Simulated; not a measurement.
# Na3N: the cell at several levels of theory

One table from this session's results is given with a row withheld; the runs are named, their logs left out.

The runs shown are made with an electronic-structure code. PAW datasets, plane waves, zero pressure. No spin polarisation and no zero-point or thermal motion.

## The structure to begin with

The symmetry is Pm-3m (No. 221, cubic); conventional cell a = 4.725 Å, 26.37 Å³ an atom. Na has 2 N at 2.36 Å; N has 6 Na at 2.36 Å.

The structure in full:

```
Na N
1.0
     4.72500    0.00000    0.00000
     0.00000    4.72500    0.00000
     0.00000    0.00000    4.72500
Na N
3 1
Direct
  0.50000 0.00000 0.00000
  0.00000 0.50000 0.00000
  0.00000 0.00000 0.50000
  0.00000 0.00000 0.00000
```

The first run:

input.yaml reads:

```yaml
crystal:
  lattice:
    - [4.725, 0.0, 0.0]
    - [0.0, 4.725, 0.0]
    - [0.0, 0.0, 4.725]
  atoms:
    - { symbol: Na, position: [0.5, 0.0, 0.0] }
    - { symbol: Na, position: [0.0, 0.5, 0.0] }
    - { symbol: Na, position: [0.0, 0.0, 0.5] }
    - { symbol: "N", position: [0.0, 0.0, 0.0] }
kpoints:
  mp_grid: { grid: [6, 6, 6] }
hamiltonian:
  xc: pbe
scf:
  occupations: { method: fermi_dirac, width: 0.02 }
relax:
  f_tol: 0.005
  cell: {}
```

Command:

```console
> dft run input.yaml --threads 2 --pin off --max-ram 2211MiB --backend cpu --events-out ev --progress --plain --runs-dir out
```

Steps of the session up to this table: Relaxing with PBE; r2SCAN: cell and atoms; Relaxation with PBEsol; LDA: cell and atoms; Relaxation with HSE06.

One of the session's tables, all rows but one given; the rest of the session is left out.

| level | a (Å) | volume (Å³/atom) |
| --- | --- | --- |
| PBE | 4.742 | 26.665 |
| r2SCAN | ? | ? |
| PBEsol | 4.700 | 25.957 |
| LDA | 4.613 | 24.540 |
| HSE06 | 4.704 | 26.022 |

**Question.** Estimate the row for r2SCAN.

The run gave: a (Å): 4.709; volume (Å³/atom): 26.101. In the column «a (Å)» it lies between HSE06 (4.704) and PBE (4.742).

The first relaxation changed the volume by +1.1 % from the start. The volume runs from LDA (least) to PBE (most), a spread of 8.7 %, or 2.8 % in length if all axes shared it alike. The meshes differ: PBE 6×6×6, r2SCAN 6×6×6, PBEsol 6×6×6, LDA 6×6×6, HSE06 4×4×4.

Caveats from the session: Warnings in the runs' records: filled band counts differ across k points.

Wall time of the runs with 4 atoms in the input: PBEsol relaxation, 3.1 s; PBE relaxation, 3.1 s; LDA relaxation, 5.7 s; r2SCAN relaxation, 10 s; HSE06 relaxation, 32 s. They ran on 2 threads of Arm Neoverse V2. This isn't a like-for-like benchmark. The hosts were shared, so the times are rough. The program was a development build.
